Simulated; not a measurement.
**FeBiO3 (R3c): equation of state with a fit**

The task is an equation of state with a fit, for FeBiO3 (R3c).

Computed with an electronic-structure code through its Python package. Level of theory: DFT PBEsol+U, plane waves, PAW.

### 1 Starting point

The structure is trigonal, space group R3c (No. 161). The conventional cell has a = 5.588 Å, b = 5.588 Å, c = 13.867 Å, α = 90.00°, β = 90.00°, γ = 120.00°. Fe (site symmetry 3) has 6 O at 1.94 to 2.12 Å as nearest neighbours. Around Bi (site symmetry 3) lie 6 O at 2.31 to 2.52 Å. O (site symmetry 1) has 2 Fe at 1.94 to 2.12 Å and 2 Bi at 2.31 to 2.52 Å as nearest neighbours.

No structure file is read: the coordinates are typed or built in the script.

### 2 The code

run_eos.py reads:

```python
import warnings

import dft as az
import numpy as np
from scipy.optimize import curve_fit

vectors0 = np.array([
    [2.7938, 1.613, 4.62233],
    [-2.7938, 1.613, 4.62233],
    [0.0, -3.226, 4.62233],
])
sites = [
    ("Fe", (0.2212, 0.2212, 0.2212), 2.4),
    ("Fe", (0.7212, 0.7212, 0.7212), -2.4),
    ("Bi", (0.0, 0.0, 0.0), 0.0),
    ("Bi", (0.5, 0.5, 0.5), 0.0),
    ("O", (0.3973, 0.5233, 0.9423), 0.0),
    ("O", (0.9423, 0.3973, 0.5233), 0.0),
    ("O", (0.5233, 0.9423, 0.3973), 0.0),
    ("O", (0.4423, 0.0233, 0.8973), 0.0),
    ("O", (0.0233, 0.8973, 0.4423), 0.0),
    ("O", (0.8973, 0.4423, 0.0233), 0.0),
]


def crystal_on(cell):
    crystal = az.Crystal(lattice=az.Lattice.of(cell))
    for symbol, position, moment in sites:
        crystal = crystal.atom(symbol, position, moment=moment or None)
    return crystal

def vinet(v, e0, v0, b0, b1):
    eta = (v / v0) ** (1 / 3)
    return e0 + 2 * b0 * v0 / (b1 - 1) ** 2 * (2 - (5 + 3 * b1 * (eta - 1) - 3 * eta) * np.exp(-1.5 * (b1 - 1) * (eta - 1)))

warnings.simplefilter("ignore", az.DeckWarning)

volumes, energies, pressures = [], [], []
for scale in np.linspace(0.88, 1.12, 7):
    cell = vectors0 * scale ** (1 / 3)
    calculation = (
        crystal_on(cell).calculation()
        .functional("PBEsol")
        .pseudopotentials("paw")
        .occupations("fermi_dirac", width=0.05)
        .hubbard("Fe", "d", u_eff=3.0)
        .basis(38 * az.Ry)
        .spin("collinear")
        .kpoints(6, 6, 6)
        .stress()
    )
    report = calculation.run(threads=1).report
    volumes.append(abs(np.linalg.det(cell)) / len(sites))
    energies.append(report["free_energy_ev"] / len(sites))
    pressures.append(np.trace(report["stress_gpa"]) / 3)
    print(f"V = {volumes[-1]:8.4f} A^3/atom  F = {energies[-1]:.5f} eV/atom  P = {pressures[-1]:8.3f} GPa")

guess = (min(energies), volumes[int(np.argmin(energies))], 0.5, 4.5)
(e0, v0, b0, b1), _ = curve_fit(vinet, np.array(volumes), np.array(energies), p0=guess, maxfev=20000)
print(f"Vinet fit: V0 = {v0:.4f} A^3/atom, B0 = {160.21766 * b0:.1f} GPa, B1 = {b1:.2f}")
print("largest residual", round(1000 * float(np.abs(vinet(np.array(volumes), e0, v0, b0, b1) - energies).max()), 3), "meV/atom")
```

### 3 The input behind the calls

The package turns the script's settings into the engine's input (first run):

```yaml
crystal:
  lattice:
    - [2.6772537593324013, 1.5457120458884541, 4.4295047495794035]
    - [-2.6772537593324013, 1.5457120458884541, 4.4295047495794035]
    - [0.0, -3.0914240917769082, 4.4295047495794035]
  atoms:
    - { symbol: Fe, position: [0.2212, 0.2212, 0.2212], spin: 2.4 }
    - { symbol: Fe, position: [0.7212, 0.7212, 0.7212], spin: -2.4 }
    - { symbol: Bi, position: [0.0, 0.0, 0.0] }
    - { symbol: Bi, position: [0.5, 0.5, 0.5] }
    - { symbol: O, position: [0.3973, 0.5233, 0.9423] }
    - { symbol: O, position: [0.9423, 0.3973, 0.5233] }
    - { symbol: O, position: [0.5233, 0.9423, 0.3973] }
    - { symbol: O, position: [0.4423, 0.0233, 0.8973] }
    - { symbol: O, position: [0.0233, 0.8973, 0.4423] }
    - { symbol: O, position: [0.8973, 0.4423, 0.0233] }
basis:
  ecutwfc: 517.016338673772
kpoints:
  mp_grid:
    grid: [6, 6, 6]
hamiltonian:
  xc: pbesol
  pseudopotentials:
    kind: paw
  hubbard:
    - { species: Fe, l: d, u_eff: 3.0 }
magnetization:
  spin_polarized: true
scf:
  occupations:
    method: fermi_dirac
    width: 0.05
output:
  stress: true
```

### 4 Running it

Command:

```bash
python run_eos.py
```

Standard output:

```text
V =  10.9983 A^3/atom  F = -3674.04958 eV/atom  P =   25.425 GPa
V =  11.4982 A^3/atom  F = -3674.11084 eV/atom  P =   14.250 GPa
V =  11.9981 A^3/atom  F = -3674.14075 eV/atom  P =    5.247 GPa
V =  12.4980 A^3/atom  F = -3674.14540 eV/atom  P =   -2.009 GPa
V =  12.9980 A^3/atom  F = -3674.12968 eV/atom  P =   -7.852 GPa
V =  13.4979 A^3/atom  F = -3674.09758 eV/atom  P =  -12.551 GPa
V =  13.9978 A^3/atom  F = -3674.05232 eV/atom  P =  -16.318 GPa
Vinet fit: V0 = 12.3485 A^3/atom, B0 = 171.4 GPa, B1 = 4.33
largest residual 0.009 meV/atom
```

It took 19 min on 1 thread of Arm Neoverse V1, shared host; peak memory 1.2 GiB.

### 5 Inputs of later runs

The engine's inputs for some of the other runs:

Run 3, against run 1:

```diff
@@ -3,3 +3,3 @@
-    - [2.6772537593324013, 1.5457120458884541, 4.4295047495794035]
-    - [-2.6772537593324013, 1.5457120458884541, 4.4295047495794035]
-    - [0.0, -3.0914240917769082, 4.4295047495794035]
+    - [2.756041317305787, 1.5912000303580194, 4.559858423015985]
+    - [-2.756041317305787, 1.5912000303580194, 4.559858423015985]
+    - [0.0, -3.1824000607160388, 4.559858423015985]
```

Run 5, against run 1:

```diff
@@ -3,3 +3,3 @@
-    - [2.6772537593324013, 1.5457120458884541, 4.4295047495794035]
-    - [-2.6772537593324013, 1.5457120458884541, 4.4295047495794035]
-    - [0.0, -3.0914240917769082, 4.4295047495794035]
+    - [2.830564742392811, 1.6342261183619458, 4.6831571070601195]
+    - [-2.830564742392811, 1.6342261183619458, 4.6831571070601195]
+    - [0.0, -3.2684522367238915, 4.6831571070601195]
```

Run 7, against run 1:

```diff
@@ -3,3 +3,3 @@
-    - [2.6772537593324013, 1.5457120458884541, 4.4295047495794035]
-    - [-2.6772537593324013, 1.5457120458884541, 4.4295047495794035]
-    - [0.0, -3.0914240917769082, 4.4295047495794035]
+    - [2.901358004350323, 1.6750985972571661, 4.800284252361882]
+    - [-2.901358004350323, 1.6750985972571661, 4.800284252361882]
+    - [0.0, -3.3501971945143323, 4.800284252361882]
```

Lines on the test bed's own set-up are left out of the output.

### 6 The engine's runs

From the records of these 7 runs:

| run | volume (Å³/atom) | energy from run 4 (meV/atom) | pressure (GPa) | SCF cycles | CPU time (s) |
| --- | --- | --- | --- | --- | --- |
| 1 | 10.998 | 95.82 | 25.42 | 16 | 140 |
| 2 | 11.498 | 34.56 | 14.25 | 16 | 150 |
| 3 | 11.998 | 4.64 | 5.25 | 16 | 160 |
| 4 | 12.498 | 0.00 | -2.01 | 16 | 160 |
| 5 | 12.998 | 15.71 | -7.85 | 16 | 170 |
| 6 | 13.498 | 47.81 | -12.55 | 16 | 170 |
| 7 | 13.998 | 93.07 | -16.32 | 16 | 190 |

### 7 Outcome

| quantity | value |
| --- | --- |
| runs compared | 7 |
| range of energy | 95.82 meV/atom |
| lowest point, volume (Å³/atom) | 12.498 |
| equilibrium volume (fit) | 12.35 Å³/atom |
| bulk modulus (fit) | 171 GPa |

What this shows: A third-order Birch-Murnaghan fit through the 7 points (the script's own form differs a little) has its minimum at 12.35 Å³ an atom, 1.2 % below the typed cell, with a bulk modulus of 171 GPa and dB/dP = 4.3. From that minimum the energy rises by 96.7 meV an atom on the compressed side and 94.0 meV on the expanded side. What to keep in mind:
- Other magnetic orders than the one started from may lie lower.
- Shape and fractional positions are held along the curve, so the bulk modulus is an upper value where they are free to relax.
- Pressure is positive in compression.
- Spin-orbit coupling, which matters for elements this heavy, is left out.
